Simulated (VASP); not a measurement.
# BaO2 (I4/mmm) in VASP: electric field gradients with PBEsol

Aim: the electric field gradients of BaO2 with PBEsol.

Program: VASP 6.6.1. These are calculated values, not measurements. Logs are shortened: lines on timing, memory, paths and dates and some standing lists are left out, and cuts for length are marked.

**1. Starting point**

It takes space group I4/mmm (No. 139, tetragonal). The conventional cell has a = 3.774 Å, b = 3.774 Å, c = 6.754 Å, α = 90.00°, β = 90.00°, γ = 90.00°. Ba (site symmetry 4/mmm) has 10 O at 2.64 to 2.77 Å as nearest neighbours. Around O (site symmetry 4mm) lie 1 O at 1.47 Å.

**2. Electric field gradients, PBEsol**

INCAR reads:

```
SYSTEM = BaO2
PREC = Accurate
ENCUT = 520
EDIFF = 1E-8
ISMEAR = 0
SIGMA = 0.01
LREAL = .FALSE.
LASPH = .TRUE.
NELM = 100
ALGO = Normal
ISIF = 2
LWAVE = .FALSE.
LCHARG = .FALSE.
GGA = PS
LEFG = .TRUE.
NBANDS = 18
```

KPOINTS reads:

```
Automatic mesh
0
G
  10 10 10
  0 0 0
```

POSCAR reads:

```
BaO2
1.0
   -1.8867686595      1.8867686595      3.3771475499
    1.8867686595     -1.8867686595      3.3771475499
    1.8867686595      1.8867686595     -3.3771475499
Ba O
1 2
Direct
    0.0000000000      0.0000000000      0.0000000000
    0.3912390599      0.3912390599      0.0000000000
    0.6087609401      0.6087609401      0.0000000000
```

Potentials or basis: VASP PAW PBE potentials, release 64 (Ba_sv, O).

On the command line:

```
cat potpaw_PBE.64/Ba_sv/POTCAR potpaw_PBE.64/O/POTCAR > POTCAR
mpirun -np 1 vasp_std > vasp.out
```

OUTCAR:

```text
SYSTEM = BaO2
   PREC = Accurate
   ENCUT = 520
   EDIFF = 1E-8
   ISMEAR = 0
   LREAL = .FALSE.
   LASPH = .TRUE.
   NELM = 100
   ISIF = 2
   GGA = PS

 ion  position               nearest neighbor table
   1  0.000  0.000  0.000-   2 2.64   3 2.64   3 2.77   2 2.77   3 2.77   3 2.77   3 2.77   2 2.77
                             2 2.77   2 2.77
   2  0.391  0.391  0.000-   3 1.47   1 2.64   1 2.77   1 2.77   1 2.77   1 2.77
   3  0.609  0.609  0.000-   2 1.47   1 2.64   1 2.77   1 2.77   1 2.77   1 2.77

  LATTYP: Found a body centered tetragonal cell.
 ALAT       =     3.7735373190
 C/A-ratio  =     1.7899107731

  Lattice vectors:

 A1 = (  -1.8867686595,   1.8867686595,   3.3771475499)
 A2 = (   1.8867686595,  -1.8867686595,   3.3771475499)
 A3 = (   1.8867686595,   1.8867686595,  -3.3771475499)

Analysis of symmetry for initial positions (statically):
=====================================================================
 Subroutine PRICEL returns:
 Original cell was already a primitive cell.

 Routine SETGRP: Setting up the symmetry group for a
 body centered tetragonal supercell.

 Subroutine GETGRP returns: Found 16 space group operations
 (whereof 16 operations were pure point group operations)
 out of a pool of 16 trial point group operations.

The static configuration has the point symmetry D_4h.

Analysis of symmetry for dynamics (positions and initial velocities):
=====================================================================
 Subroutine PRICEL returns:
 Original cell was already a primitive cell.

 Routine SETGRP: Setting up the symmetry group for a
 body centered tetragonal supercell.

 Subroutine GETGRP returns: Found 16 space group operations
 (whereof 16 operations were pure point group operations)
 out of a pool of 16 trial point group operations.

The dynamic configuration has the point symmetry D_4h.

 Subroutine INISYM returns: Found 16 space group operations
 (whereof 16 operations are pure point group operations),
 and found     1 'primitive' translations

----------------------------------------------------------------------------------------

                                     Primitive cell

  volume of cell :      48.0892

  direct lattice vectors                    reciprocal lattice vectors
    -1.886768659  1.886768659  3.377147550     0.000000000  0.265003342  0.148053940
     1.886768659 -1.886768659  3.377147550     0.265003342  0.000000000  0.148053940
     1.886768659  1.886768659 -3.377147550     0.265003342  0.265003342  0.000000000

  length of vectors
     4.304058262  4.304058262  4.304058262     0.303556816  0.303556816  0.374771320

  position of ions in fractional coordinates (direct lattice)
     0.000000000  0.000000000  0.000000000
     0.391239060  0.391239060  0.000000000
     0.608760940  0.608760940  0.000000000

  ion indices of the primitive-cell ions
   primitive index   ion index
                 1           1
                 2           2
                 3           3

----------------------------------------------------------------------------------------

 KPOINTS: Automatic mesh

Automatic generation of k-mesh.
 Grid dimensions read from file:
 generate k-points for:   10   10   10

 Generating k-lattice:

  Cartesian coordinates                     Fractional coordinates (reciprocal lattice)
     0.000000000  0.026500334  0.014805394     0.100000000  0.000000000  0.000000000
     0.026500334  0.000000000  0.014805394     0.000000000  0.100000000  0.000000000
     0.026500334  0.026500334  0.000000000     0.000000000  0.000000000  0.100000000

  Length of vectors
     0.030355682  0.030355682  0.037477132

  Shift w.r.t. Gamma in fractional coordinates (k-lattice)
     0.000000000  0.000000000  0.000000000

 Subroutine IBZKPT returns following result:
 ===========================================

 Found    102 irreducible k-points:

 Following reciprocal coordinates:
            Coordinates               Weight
  0.000000  0.000000  0.000000      1.000000
  0.100000 -0.000000  0.000000      8.000000
  0.200000 -0.000000  0.000000      8.000000
  0.300000  0.000000  0.000000      8.000000
  0.400000 -0.000000  0.000000      8.000000
  0.500000  0.000000  0.000000      4.000000
[... 16 lines left out ...]
  0.300000  0.300000  0.000000      8.000000
  0.400000  0.300000  0.000000     16.000000
 [... further k-points ...]
   k-points           NKPTS =    102   k-points in BZ     NKDIM =    102   number of bands    NBANDS=     18
   number of dos      NEDOS =    301   number of ions     NIONS =      3
   total plane-waves  NPLWV =  32768
   dimension x,y,z NGX =    32 NGY =   32 NGZ =   32
   dimension x,y,z NGXF=    64 NGYF=   64 NGZF=   64
   ions per type =               1   2
   NGX,Y,Z   is equivalent  to a cutoff of  12.36, 12.36, 12.36 a.u.
   NGXF,Y,Z  is equivalent  to a cutoff of  24.72, 24.72, 24.72 a.u.
 SYSTEM =  BaO2
   PREC   = accura    normal or accurate (medium, high low for compatibility)
   ISTART =      0    job   : 0-new  1-cont  2-samecut
   ICHARG =      2    charge: 1-file 2-atom 10-const
   ISPIN  =      1    spin polarized calculation?
   LNONCOLLINEAR =      F non collinear calculations
   LSORBIT =      F    spin-orbit coupling
   LASPH  =      T    aspherical Exc in radial PAW
   ENCUT  =  520.0 eV  38.22 Ry    6.18 a.u.   8.00  8.00  8.00*2*pi/ulx,y,z
   NELM   =    100;   NELMIN=  2; NELMDL= -5     # of ELM steps
   EDIFF  = 0.1E-07   stopping-criterion for ELM
   LREAL  =      F    real-space projection
   EDIFFG = 0.1E-06   stopping-criterion for IOM
   NSW    =      0    number of steps for IOM
   IBRION =     -1    ionic relax: 0-MD 1-quasi-New 2-CG
   NFREE  =      0    steps in history (QN), initial steepest desc. (CG)
   ISIF   =      2    stress and relaxation
   ISYM   =      2    0-nonsym 1-usesym 2-fastsym
   POTIM  = 0.5000    time-step for ionic-motion
   TEBEG  =    0.0;   TEEND  =   0.0 temperature during run
   PSTRESS=    0.0 pullay stress
   NELECT =      22.0000    total number of electrons
   NUPDOWN=      -1.0000    fix difference up-down
   EMIN   =  10.00;   EMAX   =-10.00  energy-range for DOS
   EFERMI =   0.00;   METHOD = LEGACY
   ISMEAR =     0;   SIGMA  =   0.01  broadening in eV -4-tet -1-fermi 0-gaus
   EFERMI_NEDOS =   21; number of points for ismear=-14 and -15
   IALGO  =     38    algorithm
   IMIX   =      4    mixing-type and parameters
     AMIX     =   0.40;   BMIX     =  1.00
     AMIX_MAG =   1.60;   BMIX_MAG =  1.00
  volume/ion in A,a.u.               =      16.03       108.17
  Fermi-wavevector in a.u.,A,eV,Ry     =   1.261440  2.383776 21.650012  1.591231
  Thomas-Fermi vector in A             =   2.394899
   LORBIT       =      0    0 simple, 1 ext, 2 COOP (PROOUT), +10 PAW based schemes
   GGA     = PS    functional components
   LHFCALC =     F    Hartree Fock is set to
   AEXX    =    0.0000 exact exchange contribution
   IVDW    =     0    specifies the selected vdW correction
   LEPSILON=     F    determine dielectric tensor
   LRPA    =     F    only Hartree local field effects (RPA)
 non-spin polarized calculation
 Gauss-broadening in eV      SIGMA  =   0.01
  energy-cutoff  :      520.00
  volume of cell :       48.09
 maximum number of plane-waves:      1309
   NGX = 17   NGY = 17   NGZ = 17

 number of electron      22.0000003 magnetization

 Free energy of the ion-electron system (eV)
  ---------------------------------------------------
  ext. energy  EPLUGINS =         0.00000000
  ---------------------------------------------------
  free energy    TOTEN  =       -18.29593910 eV

  energy without entropy =      -18.29593910  energy(sigma->0) =      -18.29593910

 E-fermi :   2.6779     XC(G=0): -10.3398

 val. band max:        2.5272616188   @ k =   0.5000   0.5000   0.5000
 cond. band min:       4.4785722909   @ k =   0.5000   0.5000   0.5000
 fundamental gap:      1.9513106721
 Fermi energy:         2.6778778917

 k-point     1 :       0.0000    0.0000    0.0000
  band No.  band energies     occupation
      1     -23.7729      2.00000
      2     -18.3161      2.00000
      3     -11.7187      2.00000
      4      -8.4196      2.00000
      5      -8.4196      2.00000
      6      -8.4164      2.00000
[... 481 lines left out ...]
      5      -8.9457      2.00000
      6      -8.5275      2.00000
[... 10 lines left out ...]
     17      12.2184      0.00000
     18      14.1462      0.00000

 [... further k-points ...]

------------------------ aborting loop because EDIFF is reached ----------------------------------------

  FORCE on cell =-STRESS in cart. coord.  units (eV):
  Direction    XX          YY          ZZ          XY          YZ          ZX
  --------------------------------------------------------------------------------------
  -------------------------------------------------------------------------------------
  Total        0.6460991      0.6460991      0.9434753      0.0000000      0.0000000      0.0000000
  in kB       21.5259541     21.5259541     31.4335752      0.0000000      0.0000000      0.0000000
  external PRESSURE =      24.8284945 kB  Pullay stress =       0.0000000 kB

 VOLUME and BASIS-vectors are now :
 -----------------------------------------------------------------------------
  energy-cutoff  :      520.00
  volume of cell :       48.09
      direct lattice vectors                 reciprocal lattice vectors
    -1.886768659  1.886768659  3.377147550     0.000000000  0.265003342  0.148053940
     1.886768659 -1.886768659  3.377147550     0.265003342  0.000000000  0.148053940
     1.886768659  1.886768659 -3.377147550     0.265003342  0.265003342  0.000000000

 POSITION                                       TOTAL-FORCE (eV/Angst)
 -----------------------------------------------------------------------------------
      0.00000      0.00000      0.00000         0.000000      0.000000     -0.000000
      0.00000      0.00000      2.64254        -0.000000     -0.000000     -0.254667
      0.00000      0.00000      4.11175        -0.000000     -0.000000      0.254667
 -----------------------------------------------------------------------------------
    total drift:                                0.000000      0.000000     -0.000000

  FREE ENERGIE OF THE ION-ELECTRON SYSTEM (eV)
  ---------------------------------------------------
  free  energy   TOTEN  =       -18.2959390998 eV

  energy  without entropy=      -18.2959390998  energy(sigma->0) =      -18.29593910

 Electric field gradients (V/A^2)
---------------------------------------------------------------------
 ion       V_xx      V_yy      V_zz      V_xy      V_xz      V_yz
---------------------------------------------------------------------
   1      10.159    10.159   -20.319     0.000     0.000     0.000
   2    -143.059  -143.059   286.118    -0.002    -0.002    -0.002
   3    -143.059  -143.059   286.118    -0.002    -0.002    -0.002
---------------------------------------------------------------------

 Electric field gradients after diagonalization (V/A^2)
 (convention: |V_zz| > |V_xx| > |V_yy|)
----------------------------------------------------------------------
 ion       V_xx      V_yy      V_zz     asymmetry (V_yy - V_xx)/ V_zz
----------------------------------------------------------------------
   1      10.160    10.159   -20.319       0.000
   2    -143.061  -143.057   286.118       0.000
   3    -143.061  -143.057   286.118       0.000
----------------------------------------------------------------------

           NMR quadrupolar parameters

 Cq : quadrupolar parameter    Cq=e*Q*V_zz/h
 eta: asymmetry parameters     (V_yy - V_xx)/ V_zz
 Q  : nuclear electric quadrupole moment in mb (millibarn)
----------------------------------------------------------------------
 ion       Cq(MHz)       eta       Q (mb)
----------------------------------------------------------------------
   1      -0.049       0.000       1.000
   2       0.692       0.000       1.000
   3       0.692       0.000       1.000
----------------------------------------------------------------------
```

Run time: 43 s. Hardware: 1 thread of AMD EPYC 9R45 (Zen 5), shared host; peak memory 0.2 GiB.

What came out:

| Item | Value |
| --- | --- |
| Free energy | -18.2959 eV |
| Pressure | 2.5 GPa |
| Largest force | 0.255 eV/Å |
| Band gap on the k mesh | 1.95 eV, direct |

Forces in eV/Å, atoms in the order of the input:
```
Ba   0.000  0.000  0.000
O    0.000  0.000 -0.255
O    0.000  0.000  0.255
```

Stress tensor (GPa, compression positive):
```
2.15 0.00 0.00
0.00 2.15 0.00
0.00 0.00 3.14
```

Levels at points of the mesh, in eV from the valence-band top:
```
           k point  band 8  band 9  band 10  band 11  band 12  band 13  band 14  band 15
(0.00, 0.00, 0.00)   -3.58   -3.58    -1.23    -1.23     3.14     4.60     5.30     7.21
(0.50, 0.00, 0.00)   -4.93   -4.79    -0.46    -0.34     3.13     4.93     5.99     7.21
(0.50, 0.50, 0.00)   -3.24   -3.18    -2.42    -0.27     5.01     6.38     6.59     8.03
(0.50, 0.50, 0.50)   -3.55   -3.55     0.00     0.00     1.95     4.48     5.91     8.02
```

Electric field gradients, principal values (V/Å²):
| atom | Vxx | Vyy | Vzz |
| --- | --- | --- | --- |
| 1 Ba | 10.159 | 10.160 | -20.319 |
| 2 O | -143.057 | -143.061 | 286.118 |
| 3 O | -143.057 | -143.061 | 286.118 |

Caveat: the PAW data sets were made with another functional, which shifts forces and pressure a little; spin-orbit coupling is left out, which moves the levels of the heavy elements.
